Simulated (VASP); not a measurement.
ScGa3:

```
Ga Sc
1.0
     4.09500    0.00000    0.00000
     0.00000    4.09500    0.00000
     0.00000    0.00000    4.09500
Ga Sc
3 1
Direct
  0.50000 0.50000 0.00000
  0.00000 0.50000 0.50000
  0.50000 0.00000 0.50000
  0.00000 0.00000 0.00000
```

```yaml
Program: VASP 6.6.1
Task: relaxation of cell and atoms
Functional: PBEsol
Dispersion: D3(BJ)
Potentials_or_basis: VASP PAW PBE potentials, release 54 (Ga_d, Sc_sv)
Cutoff: 600 eV
k_mesh: 7 × 7 × 7
Occupations: methfessel-paxton, width 0.1 eV
Spin: no spin polarisation
```

At the start: pressure -6.1 GPa; volume 17.17 Å³/atom.

Q: How do energy, volume and symmetry change on relaxing?

A: Over 6 steps the energy falls by 29.9 meV/atom and the volume is 15.80 Å³/atom (-7.9 %); space group Pm-3m (No. 221, to 0.05 Å).

Step by step:
```
step  energy change (eV)  largest force (eV/Å)  pressure (GPa)  volume (Å³)
   1              0.0000                0.0000           -6.15        68.67
   2             -0.1161                0.0000            1.26        62.33
   3             -0.1196                0.0000            0.14        63.11
   4             -0.1197                0.0000           -0.08        63.22
   5             -0.1197                0.0000           -0.05        63.22
   6             -0.1197                0.0000           -0.05        63.21
```

Final structure:
```
Ga Sc
1.0
     3.98355    0.00000    0.00000
     0.00000    3.98355    0.00000
     0.00000    0.00000    3.98355
Ga Sc
3 1
Direct
  0.50000 0.50000 0.00000
  0.00000 0.50000 0.50000
  0.50000 0.00000 0.50000
  0.00000 0.00000 0.00000
```

Caveat: the PAW data sets were made with another functional, which shifts forces and pressure a little; pairwise dispersion overbinds metals, which lowers pressure and volume.

The PBEsol+D3(BJ) cell relaxation behind this (4 atoms in its input) needed 3.3 min (wall time) on one MPI rank of Intel Xeon Platinum 8488C (Sapphire Rapids). The host was shared, so the time is rough.
